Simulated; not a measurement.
# PbS: gradients before and after relaxing the atoms

Start: a computed structure from the Materials Project (it need not be an observed phase), taken as it stands.

Space group Pnma (No. 62); a = 12.0278, b = 4.2250, c = 4.2750 Å.

```csv
site,Wyckoff,site symmetry,x,y,z
Pb,4c,.m.,0.8713,0.2500,0.1649
S,4c,.m.,0.6436,0.2500,0.1079
```

One atom of each set is listed.

Level of theory: DFT, PBE, plane waves and PAW, scalar-relativistic, 420 eV cutoff, Γ-centred 3×8×8 k-points, Fermi–Dirac smearing 0.01 eV.

The largest force at the start is 0.13 eV/Å. Relaxing the ions at fixed cell moves them by 0.643 Å at most (atom 5, S) and 0.522 Å rms. End positions:

Pb (0.8752, 0.2500, 0.2490)
S (0.6249, 0.2500, 0.2488)

| site | moved (Å) | first shell before | first shell after | V_zz before (10²¹ V/m²) | η before |
| --- | --- | --- | --- | --- | --- |
| Pb | 0.363 | 6 S at 2.75–3.42 Å | 6 S at 3.00–3.01 Å | -10.43 | 0.21 |
| S | 0.643 | 6 Pb at 2.75–3.42 Å | 6 Pb at 3.00–3.01 Å | -1.23 | 0.15 |

(1) What are V_zz and η after the relaxation?

Answers

(1) 

```
site  V_zz after  η after  change of V_zz
  Pb       -0.36     0.17               –
   S        0.19     0.96               –
```

The largest change is on Pb, whose values along the first run's principal axes go from -10.43, 4.10, 6.33 to 0.18, 0.15, -0.33, with a new V_zz of -0.36 along another axis. On Pb, S the largest principal value lies along another axis in the second run, so the two V_zz can't be compared directly.

Before: Spin–orbit coupling is left out, which by the program's warning shifts gradients at and beside heavy atoms such as Pb by some per cent, and by up to a factor of two.
After: Spin–orbit coupling is left out, which by the program's warning shifts gradients at and beside heavy atoms such as Pb by some per cent, and by up to a factor of two. With a gap of 0.4 eV on this mesh, small gradients can still move by 0.1 × 10²¹ V/m² or more as the k-mesh gets denser.

Of two timed runs behind this (inputs of 8 atoms), the shorter took 99 s of wall time and the longer 7.9 min, on one thread of Arm Neoverse N1. Launch command: `dft run input.yaml --threads 1 --pin off --max-ram 3072MiB --backend cpu --events-out ev --progress --plain --runs-dir out`. The hosts were shared, so the times are rough. The program was a development build.
